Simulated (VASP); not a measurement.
Cu3SbS4, 8 atoms in the cell. Symmetry: I-42m, No. 121, tetragonal system. The conventional cell has a = 5.391 Å, b = 5.391 Å, c = 10.763 Å, α = 90.00°, β = 90.00°, γ = 90.00°. Sb (site symmetry -42m) has 4 S at 2.38 Å as nearest neighbours. Cu (site symmetry -42m) is surrounded by 4 S at 2.33 Å. Around Cu (site symmetry -4) lie 4 S at 2.31 Å. S (site symmetry m) is surrounded by 3 Cu at 2.31 to 2.33 Å and 1 Sb at 2.38 Å. 

```yaml
Program: VASP 6.6.1
Task: single point
Functional: PBE
Potentials_or_basis: VASP PAW PBE potentials, release 64 (Sb, Cu, S)
Cutoff: 520 eV
k_mesh: 5 × 5 × 5
Occupations: fermi-dirac, width 0.05 eV
Spin: no spin polarisation
Further_INCAR_settings: ALGO = Fast; EDIFF = 1e-06; NBANDS = 41
```

Potentials or basis: VASP PAW PBE potentials, release 64 (Sb, Cu, S).

The run is started by

```bash
$ cat potpaw_PBE.64/Sb/POTCAR potpaw_PBE.64/Cu/POTCAR potpaw_PBE.64/S/POTCAR > POTCAR
$ mpirun -np 1 vasp_std > vasp.out
```

Hardware: 1 thread of Intel(R) Xeon(R) 6975P-C (Granite Rapids), on a shared host.

Q: Estimate the wall time of this run.

A: Wall time 3 min on 1 thread of Intel(R) Xeon(R) 6975P-C (Granite Rapids), with other jobs on the host, peak memory 0.4 GiB. Counts: scf iterations 20, k points 18.
